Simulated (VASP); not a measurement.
A run of VASP 6.6.1:

run.py

```python
from ase.calculators.vasp import Vasp
from ase.dft.bandgap import bandgap
from ase.io import read

atoms = read('ZrSeS.cif', primitive_cell=True, subtrans_included=False)
calc = Vasp(
    directory='calc',
    xc='pbe',
    pp='PBE',
    setups='recommended',
    pp_version='54',
    prec='Accurate',
    encut=520,
    ediff=1e-07,
    ismear=0,
    sigma=0.02,
    lreal=False,
    lasph=True,
    nelm=100,
    algo='Normal',
    isif=2,
    lwave=False,
    lcharg=False,
    kpts=[8, 8, 5],
    gamma=True,
    nbands=19,
)
atoms.calc = calc

print('energy (eV):', atoms.get_potential_energy())
print('free energy (eV):', atoms.get_potential_energy(force_consistent=True))
print('forces (eV/A):')
print(atoms.get_forces())
print('stress (eV/A^3, Voigt):', atoms.get_stress())
print('Fermi level (eV):', calc.get_fermi_level())
gap, top, bottom = bandgap(calc)
print('band gap (eV):', gap, 'from (spin, k, band)', top, 'to', bottom)
```

Contents of ZrSeS.cif:

```cif
data_ZrSeS
_cell_length_a 3.75002383
_cell_length_b 3.75002383
_cell_length_c 6.23482089
_cell_angle_alpha 90.00000000
_cell_angle_beta 90.00000000
_cell_angle_gamma 120.00000000
_space_group_name_H-M_alt 'P3m1'
_space_group_name_Hall 'P 3 -2"'
_space_group_IT_number 156
loop_
_space_group_symop_operation_xyz
'x,y,z'
'-y,x-y,z'
'-x+y,-x,z'
'-y,-x,z'
'-x+y,y,z'
'x,x-y,z'
loop_
_atom_site_label
_atom_site_type_symbol
_atom_site_symmetry_multiplicity
_atom_site_Wyckoff_symbol
_atom_site_fract_x
_atom_site_fract_y
_atom_site_fract_z
_atom_site_occupancy
Zr1 Zr 1 a 0.0000000000 0.0000000000 0.0125095500 1
Se1 Se 1 c 0.6666666667 0.3333333333 0.7533784300 1
S1 S 1 b 0.3333333333 0.6666666667 0.2341120300 1
```

Potentials or basis: VASP PAW PBE potentials, release 54 (Zr_sv, Se, S).

The run is started by

```console
$ python run.py
```

Hardware: 1 thread of Intel(R) Xeon(R) 6975P-C (Granite Rapids) (shared host).

Q: How long does it take, and how much memory?

A: Run time: 26 s on 1 thread of Intel(R) Xeon(R) 6975P-C (Granite Rapids) (shared host), peak memory 0.22 GiB. Counts: scf iterations 15, k points 40.
